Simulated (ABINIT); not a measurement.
# LaAg (Pm-3m) in ABINIT: further runs, part 2 of 3

ABINIT 10.8.3 (patched build). The steps go on from the part before.

## 3. Optical spectrum, PBEsol

run.abi reads:

```
ndtset 3

pp_dirpath "./"
pseudos "La.upf, Ag.upf"

acell 3*1.0
rprim
     7.1053702286     0.0000000000     0.0000000000
     0.0000000000     7.1053702286     0.0000000000
     0.0000000000     0.0000000000     7.1053702286
ntypat 2
znucl 57 47
natom 2
typat 1 2
xred
            1/2            1/2            1/2
            0.0            0.0            0.0

ecut 50.0

ngkpt 12 12 12
nshiftk 1
shiftk 0.5 0.5 0.5
istwfk *1

ixc -116133

occopt 3
tsmear 0.1 eV

nstep 80

iomode 3
prteig 0
prtebands 0

nband1 22
tolvrs1 1.0e-12
prtden1 1
prtwf1 0
kptopt1 1

iscf2 -3
getden2 1
nband2 27
nbdbuf2 4
tolwfr2 1.0e-12
nstep2 120
prtden2 0
kptopt2 1

optdriver3 8
wfk_task3 "wfk_optics_fullbz"
getwfk3 2
nband3 23
kptopt3 1
prtevk3 1
inclvkb3 2
```

optic.abi reads:

```
&FILES
 ddkfile_1 = 'runo_DS3_1_EVK.nc',
 ddkfile_2 = 'runo_DS3_2_EVK.nc',
 ddkfile_3 = 'runo_DS3_3_EVK.nc',
 wfkfile = 'runo_DS3_WFK.nc'
/
&PARAMETERS
 broadening = 0.003675,
 domega = 0.002,
 maxomega = 0.8,
 scissor = 0.000000,
 tolerance = 0.002
/
&COMPUTATIONS
 num_lin_comp = 1,
 lin_comp = 11,
 num_nonlin_comp = 0
/
```

Potentials or basis: PseudoDojo NC SR PBEsol v0.4.1 standard.

Run with:

```console
mpirun --bind-to none -np 4 abinit run.abi > log 2>&1
optic optic.abi > optic.log 2>&1
```

run.abo:

```text
.Version 10.8.3 of ABINIT
 DATASET    1 : space group Pm -3 m (#221); Bravais cP (primitive cubic)
================================================================================
 Values of the parameters that define the memory need for DATASET  1.
     intxc =       0    ionmov =       0      iscf =       7    lmnmax =       8
     lnmax =       8     mgfft =      48  mpssoang =       4    mqgrid =    3001
     natom =       2  nloc_mem =       1    nspden =       1   nspinor =       1
    nsppol =       1      nsym =      48    n1xccc =    2501    ntypat =       2
    occopt =       3   xclevel =       2
       mpw =        6080          nfft =      110592          nkpt =          56
================================================================================
================================================================================
[... 13 lines left out ...]
 DATASET    3 : space group Pm -3 m (#221); Bravais cP (primitive cubic)
================================================================================
 Values of the parameters that define the memory need for DATASET  3.
     intxc =       0    ionmov =       0      iscf =       7    lmnmax =       8
     lnmax =       8     mgfft =      48  mpssoang =       4    mqgrid =    3001
     natom =       2  nloc_mem =       1    nspden =       1   nspinor =       1
    nsppol =       1      nsym =      48    n1xccc =    2501    ntypat =       2
    occopt =       3   xclevel =       2
       mpw =        6080          nfft =      110592          nkpt =          56
================================================================================
================================================================================

--------------------------------------------------------------------------------
------------- Echo of variables that govern the present computation ------------
--------------------------------------------------------------------------------
 -outvars: echo values of preprocessed input variables --------
            acell      1.0000000000E+00  1.0000000000E+00  1.0000000000E+00 Bohr
              amu      1.38905500E+02  1.07868200E+02
             ecut      5.00000000E+01 Hartree
           getden1          0
           getden2          1
           getden3          0
           getwfk1          0
           getwfk2          0
           getwfk3          2
             iscf1          7
             iscf2         -3
             iscf3          7
              ixc     -116133
           jdtset        1    2    3
                       outvar_i_n : Printing only first  50 k-points.
         kptrlatt       12    0    0      0   12    0      0    0   12
          kptrlen      8.52644427E+01
            natom           2
            nband1         22
            nband2         27
            nband3         23
           nbdbuf1          0
           nbdbuf2          4
           nbdbuf3          0
           ndtset           3
            ngfft          48      48      48
             nkpt          56
            nstep1         80
            nstep2        120
            nstep3         80
             nsym          48
           ntypat           2
                       prtocc : prtvol=0, do not print more k-points.
                       prtocc : prtvol=0, do not print more k-points.
                       prtocc : prtvol=0, do not print more k-points.
           occopt           3
        optdriver1          0
        optdriver2          0
        optdriver3          8
           prtden1          1
           prtden2          0
           prtden3          1
        prtebands           0
           prteig           0
           prtevk1          0
           prtevk2          0
           prtevk3          1
            prtwf1          0
            prtwf2          1
            prtwf3          1
            rprim      7.1053702286E+00  0.0000000000E+00  0.0000000000E+00
[... 300 lines left out ...]
pressure_GPa: null
xred      :
- [  5.0000E-01,   5.0000E-01,   5.0000E-01, La]
- [  0.0000E+00,   0.0000E+00,   0.0000E+00, Ag]
cartesian_forces: null
force_length_stats: {min: null, max: null, mean: null, }
...

 Integrated electronic density in atomic spheres:
 ------------------------------------------------
 Atom  Sphere_radius  Integrated_density
    1        2.00000          6.05349381
    2        2.00000         16.32520503
================================================================================

 ----iterations are completed or convergence reached----

 Mean square residual over all n,k,spin=   58.059E-14; max=  99.989E-14
 reduced coordinates (array xred) for    2 atoms
       0.500000000000      0.500000000000      0.500000000000
       0.000000000000      0.000000000000      0.000000000000

 cartesian coordinates (angstrom) at end:
    1      1.87999999872647     1.87999999872647     1.87999999872647
    2      0.00000000000000     0.00000000000000     0.00000000000000
 length scales=  1.000000000000  1.000000000000  1.000000000000 bohr
              =  0.529177210544  0.529177210544  0.529177210544 angstroms
 Eigenvalues (hartree) for nkpt=  56  k points:
 kpt#   1, nband= 27, wtk=  0.00463, kpt=  0.0417  0.0417  0.0417 (reduced coord)
  -3.05588   -1.71379   -1.71379   -1.71379   -0.87499   -0.26367   -0.26345   -0.26345
   0.14272    0.14272    0.14615    0.16621    0.16621    0.16686    0.34536    0.34536
   0.39644    0.39738    0.39738    0.39847    0.39856    0.39856    0.40745    0.49613
   0.50573    0.50573    0.58634
      occupation numbers for kpt#   1
   2.00000    2.00000    2.00000    2.00000    2.00000    2.00000    2.00000    2.00000
   2.00000    2.00000    2.00000    2.00000    2.00000    2.00000    0.22647    0.22647
   0.00000    0.00000    0.00000    0.00000    0.00000    0.00000    0.00000    0.00000
   0.00000    0.00000    0.00000
 prteigrs : prtvol=0 or 1, do not print more k-points.

--- !EnergyTerms
iteration_state     : {dtset: 2, }
comment             : Components of total free energy in Hartree
kinetic             :  6.12183870129023E+01
hartree             :  5.20738037200768E+01
xc                  : -3.13100291436706E+01
Ewald energy        : -1.19823919500175E+02
psp_core            :  4.74441383486077E+00
local_psp           : -1.58701206910677E+02
non_local_psp       :  1.77273671590953E+00
internal            : -1.90025814270773E+02
'-kT*entropy'       : -2.68759088633011E-03
total_energy        : -1.90028501861659E+02
...

--- !EnergyTermsDC
iteration_state     : {dtset: 2, }
comment             : '"Double-counting" decomposition of free energy'
band_energy         : -1.70794650308611E+01
Ewald energy        : -1.19823919500175E+02
psp_core            :  4.74441383486077E+00
xc_dc               : -5.78668436404482E+01
internal            : -1.90025814336623E+02
'-kT*entropy'       : -2.68759088633011E-03
total_energy_dc     : -1.90028501927510E+02
...

================================================================================
== DATASET  3 ==================================================================

--- !DatasetInfo
iteration_state: {dtset: 3, }
dimensions: {natom: 2, nkpt: 56, mband: 23, nsppol: 1, nspinor: 1, nspden: 1, mpw: 6080, }
cutoff_energies: {ecut:  50.0, pawecutdg:  -1.0, }
electrons: {nelect:   3.00000000E+01, charge:   0.00000000E+00, occopt:   3.00000000E+00, tsmear:   3.67493222E-03, }
meta: {optdriver: 8, wfk_task: 7, }
...

 mkfilename : getwfk/=0, take file _WFK from output of DATASET   2.

--------------------------------------------------------------------------------

 Computation of velocity matrix elements (DDK)

 Parameters extracted from the Abinit header:
    ecut:     50.0
    nkpt:    1728
    mband:   27
    nsppol:  1
    nspinor: 1
    useylm:  0
    inclvkb: 2
    bmin: 1, bmax: 27
    Computing diagonal and off-diagonal matrix elements
    Between band index bmin: 1, bmax: 27

== END DATASET(S) ==============================================================
================================================================================

 -outvars: echo values of variables after computation  --------
            acell      1.0000000000E+00  1.0000000000E+00  1.0000000000E+00 Bohr
           etotal1    -1.9002850193E+02
           etotal2    -1.9002850193E+02
           etotal3     0.0000000000E+00
            fcart1    -0.0000000000E+00 -0.0000000000E+00 -0.0000000000E+00
                      -0.0000000000E+00 -0.0000000000E+00 -0.0000000000E+00
            fcart3     0.0000000000E+00  0.0000000000E+00  0.0000000000E+00
                       0.0000000000E+00  0.0000000000E+00  0.0000000000E+00
            rprim      7.1053702286E+00  0.0000000000E+00  0.0000000000E+00
                       0.0000000000E+00  7.1053702286E+00  0.0000000000E+00
                       0.0000000000E+00  0.0000000000E+00  7.1053702286E+00
           strten1     1.4147350593E-05  1.4147350593E-05  1.4147350593E-05
                       0.0000000000E+00  0.0000000000E+00  0.0000000000E+00
           strten3     0.0000000000E+00  0.0000000000E+00  0.0000000000E+00
                       0.0000000000E+00  0.0000000000E+00  0.0000000000E+00
           xangst      1.8799999987E+00  1.8799999987E+00  1.8799999987E+00
                       0.0000000000E+00  0.0000000000E+00  0.0000000000E+00
             xred      5.0000000000E-01  5.0000000000E-01  5.0000000000E-01
                       0.0000000000E+00  0.0000000000E+00  0.0000000000E+00
 Calculation completed.
```

Run time: 5.1 min. Hardware: 4 MPI ranks of AMD EPYC 9R45 (Zen 5), shared host; peak memory 5.6 GiB.

What came out:

```
Free energy : -5170.9390 eV
Pressure    : -0.4 GPa
```

Dielectric function (mean over the directions given):
```csv
energy (eV),real part,imaginary part
0.33,32.14,27.81
0.76,18.57,17.85
1.31,8.82,17.62
1.74,3.78,14.34
2.29,-0.56,10.99
2.83,1.97,8.78
3.27,0.73,6.06
3.81,2.70,5.61
4.25,0.68,7.37
4.79,0.58,5.56
5.33,0.30,7.74
5.77,-0.68,6.54
6.31,-2.83,5.91
6.75,-3.53,3.87
7.29,-2.57,2.42
7.84,-2.29,1.51
8.27,-1.29,1.14
8.82,-1.32,1.43
9.36,-1.44,0.56
9.80,-0.77,0.21
10.34,-0.29,0.19
10.78,-0.09,0.25
11.32,0.02,0.16
11.86,0.24,0.08
12.30,0.41,0.05
12.84,0.60,0.03
13.28,0.74,0.03
13.82,0.91,0.03
14.37,1.10,0.04
14.80,1.27,0.04
15.35,1.57,0.07
15.89,2.11,0.17
16.33,2.82,1.01
16.87,1.26,2.17
17.31,1.11,1.86
17.85,0.69,2.19
18.39,0.62,1.26
18.83,0.87,1.26
19.38,0.57,1.54
19.92,0.65,1.83
```

Caveat: the intraband (Drude) term is left out; spectra need much finer meshes, so this one isn't converged; independent-particle spectra lack excitons. The run has no spin-orbit coupling, so splittings on La are missing.

(Part 2 of 3 ends here.)
